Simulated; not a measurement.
Debugging a relaxation of the ions of BP, space group F-43m (unnamed code's Python interface).

Script `run_relax.py`:
```python
import json

import dft as az
from ase import Atoms
from ase.neighborlist import neighbor_list
import matplotlib.pyplot as plt
import numpy as np
from pymatgen.core import Structure
from scipy.ndimage import map_coordinates


def main() -> None:
    atoms = Atoms(
        ["B", "P"],
        scaled_positions=[
            [0.0, 0.0, 0.0],
            [0.25, 0.25, 0.25],
        ],
        cell=[
            [0.0, 2.269, 2.269],
            [2.269, 0.0, 2.269],
            [2.269, 2.269, 0.0],
        ],
        pbc=True,
    )
    atoms.rattle(stdev=0.015, seed=26)
    system = az.Crystal.from_ase(atoms)

    calc = (
        system.calculation()
        .functional("pbesol")
        .pseudopotentials("paw")
        .basis(17 * az.Ha)
        .kpoints(5, 5, 5)
        .occupations(az.OccupationsMethod.FIXED)
        .scf(extra_bands=-2)
        .relax(max_steps=30)
        .density()
    )
    outcome = calc.run(threads=1, backend="cpu", events_out="stream.ndjson")
    with open("stream.ndjson") as stream:
        events = [json.loads(line) for line in stream]
    steps = [e["data"] for e in events if e["event"] == "relax_step"]
    r = outcome.report
    for s in steps:
        flag = "" if s["accepted"] else "  (rejected)"
        print("step %2d  E = %.5f eV  largest force component = %.4f eV/A%s" % (s["step"], s["lagrangian_ev"], s["allowed_force_max_ev_ang"], flag))

    first, last = steps[0], steps[-1]
    symbols = [site.symbol for site in outcome.lattice.sites]
    print(f"energy gained {first['lagrangian_ev'] - last['lagrangian_ev']:.4f} eV in {len(steps) - 1} steps")

    final = Atoms(symbols, positions=last["positions_ang"], cell=outcome.lattice.cell_ang, pbc=True)
    i, j, d = neighbor_list("ijd", final, 4.5)
    print("neighbours within 1.15 times the shortest distance of each atom (A)")
    for atom in range(len(final)):
        near = [m for m in np.argsort(d) if i[m] == atom]
        shell = [m for m in near if d[m] < 1.15 * d[near[0]]]
        print(f"{symbols[atom]}{atom} ({len(shell)}):", ", ".join(f"{symbols[j[m]]} {d[m]:.3f}" for m in shell))

    fig, (top, bottom) = plt.subplots(2, 1, sharex=True, figsize=(4.5, 4))
    top.plot([s["lagrangian_ev"] - last["lagrangian_ev"] for s in steps], "o-")
    top.set_ylabel("E - E(final) (eV)")
    bottom.semilogy([max(s["allowed_force_max_ev_ang"], 1e-6) for s in steps], "s-")
    bottom.set(xlabel="step", ylabel="largest force (eV/A)")
    fig.tight_layout()
    fig.savefig("relax.png", dpi=100)

    print(f"free energy      {r['free_energy_ev']:.5f} eV")
    print(f"per atom         {r['free_energy_ev'] / len(outcome.lattice.sites):.5f} eV")
    print(f"SCF iterations   {r['n_iterations']}  (converged: {r['converged']})")

    final = Structure(outcome.lattice.cell_ang, [s.symbol for s in outcome.lattice.sites], [s.position_frac for s in outcome.lattice.sites])
    rho = outcome.density()
    total = sum(channel.density_e_per_ang3 for channel in rho.channels[:2])
    grid_cell = np.asarray(rho.fft_grid_basis) @ outcome.lattice.cell_ang
    partner = min(final.get_neighbors(final[0], 5.0), key=lambda n: n.nn_distance)
    line = np.linspace(final[0].coords, partner.coords, 13)
    points = (line @ np.linalg.inv(grid_cell)) * rho.dims
    values = map_coordinates(total, points.T, order=3, mode="grid-wrap")
    print(f"from {final[0].specie} to {partner.specie}, {partner.nn_distance:.3f} A")
    for t, value in zip(np.linspace(0, partner.nn_distance, 13), values):
        print(f"{t:7.3f} A  {value:9.4f} e/A^3")


if __name__ == "__main__":
    main()
```

```console
$ python run_relax.py
Traceback (most recent call last):
  File "run_relax.py", line 87, in <module>
    main()
    ~~~~^^
  File "run_relax.py", line 40, in main
    outcome = calc.run(threads=1, backend="cpu", events_out="stream.ndjson")
  ...
dft.RefusalError: YAML parse error: error: line 19 column 18: invalid u64
  --> <input>:19:18
   |
17 |     kind: paw
18 | scf:
19 |   n_extra_bands: -2
   |                  ^ invalid u64
20 |   occupations:
21 |     method: fixed
   |
$ echo $?
1
```
(Library frames cut from the traceback.)

What is wrong, and how is it mended?

The fault: a negative count of extra bands. Mended:

```diff
--- before
+++ after
@@ -35,3 +35,2 @@
         .occupations(az.OccupationsMethod.FIXED)
-        .scf(extra_bands=-2)
         .relax(max_steps=30)
```

After the fix:

```console
$ python run_relax.py
step  1  E = -893.52670 eV  largest force component = 0.4957 eV/A
step  2  E = -893.53222 eV  largest force component = 0.2432 eV/A
step  3  E = -893.53399 eV  largest force component = 0.0032 eV/A
step  4  E = -893.53399 eV  largest force component = 0.0032 eV/A
energy gained 0.0073 eV in 3 steps
neighbours within 1.15 times the shortest distance of each atom (A)
B0 (4): P 1.965, P 1.965, P 1.965, P 1.965
P1 (4): B 1.965, B 1.965, B 1.965, B 1.965
free energy      -893.53399 eV
per atom         -446.76700 eV
SCF iterations   2  (converged: True)
from B to P, 1.965 A
  0.000 A     0.2251 e/A^3
  0.164 A     0.3731 e/A^3
  0.327 A     0.6590 e/A^3
  0.491 A     0.8346 e/A^3
  0.655 A     0.8611 e/A^3
  0.819 A     0.8511 e/A^3
  0.982 A     0.8909 e/A^3
  1.146 A     0.9585 e/A^3
  1.310 A     0.9337 e/A^3
  1.474 A     0.6966 e/A^3
  1.637 A     0.3335 e/A^3
  1.801 A     0.0878 e/A^3
  1.965 A     0.0280 e/A^3
```

Total energies depend on the potentials; only differences at equal settings carry meaning. Energy and stress may still move on a finer k-point mesh. Energies along a relaxation are free energies. A last row that repeats the one before re-solves the same geometry more tightly. Densities and potentials on the grid are those of the valence electrons, and inside the cores they hang on the potentials used. The structure is a deposited one; some such entries were measured under pressure or heat, so a shift against it needn't be the functional's error alone. Hardware and time: 5.1 s on 1 thread of Arm Neoverse V1 (shared host), peak memory 0.43 GiB.

(Lines on the test bed's own set-up are left out of the output.)
